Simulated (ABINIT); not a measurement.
Crystal: GeSe.

```
Se Ge
1.0
     0.00000    2.80845    2.80845
     2.80845    0.00000    2.80845
     2.80845    2.80845    0.00000
Se Ge
1 1
Direct
  0.50000 0.50000 0.50000
  0.00000 0.00000 0.00000
```

Measurements of this composition are mostly on another form, of space group No. 62.

Base run:

* Program: ABINIT 10.8.3 (patched build)
* Functional: LDA
* Potentials or basis: JTH PAW LDA v2.0
* Cutoff: 599 eV
* k mesh: 8 × 8 × 8
* Occupations: fermi-dirac, width 0.05 eV
* Spin: no spin polarisation

Its results: band gap on the k mesh 0.17 eV, direct; pressure -3.7 GPa.

Q: The run is repeated on the same cell with these changes: functional from LDA to PBEsol; potentials or basis from JTH PAW LDA v2.0 to JTH PAW PBE v2.0. What comes out?

A: Band gap on the k mesh 0.22 eV, direct; pressure -2.2 GPa.

Caveats: the PAW data sets were made with another functional, which shifts forces and pressure a little (some runs).

Wall-clock times with 2 atoms in the input: LDA band structure, 51 s; PBEsol band structure, 59 s. They ran on one thread of Intel Xeon Platinum 8488C (Sapphire Rapids). Launch command: `abinit run.abi > log 2>&1`. Each time covers all that its run computed. The hosts were shared with other jobs.
